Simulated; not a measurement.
# MgNi3C: single point with PBE

The system is MgNi3C.

```
Ni Mg C
1.0
     3.80890    0.00000    0.00000
     0.00000    3.80890    0.00000
     0.00000    0.00000    3.80890
Ni Mg C
3 1 1
Cartesian
  1.9044 1.9044 0.0000
  1.9044 0.0000 1.9044
  0.0000 1.9044 1.9044
  0.0000 0.0000 0.0000
  1.9044 1.9044 1.9044
```

* Program: an electronic-structure code
* Task: single point
* Functional: PBE
* Potentials or basis: built-in PAW
* Cutoff: 420 eV (not typed: the program's choice for these potentials)
* k mesh: 7 × 7 × 7
* Occupations: gaussian, width 0.015 eV
* Spin: collinear spin, ferromagnetic start
* Starting moments: [1.0, 1.0, 1.0, 0.0, 0.0] μB

- Pressure: 1.3 GPa
- Band gap on the k mesh: none (metal or under the smearing width)
- Net moment: 0.00 μB per cell
- Absolute moment: 0.00 μB per cell

Levels at points of the mesh, in eV from the Fermi level:
Spin up:
```
           k point  band 31  band 32  band 33  band 34  band 35  band 36  band 37  band 38
(0.00, 0.00, 0.00)    -1.31    -0.68    -0.68    -0.68    -0.40     3.26     5.06     5.06
```
Spin down:
```
           k point  band 32  band 33  band 34  band 35  band 36  band 37
(0.00, 0.00, 0.00)    -0.68    -0.68    -0.68    -0.40     3.26     5.06
```

Wall time 3.2 s on 2 threads of Intel(R) Xeon(R) 6975P-C (Granite Rapids), on a shared host, peak memory 0.47 GiB.

Caveat: the starting moments weren't kept.
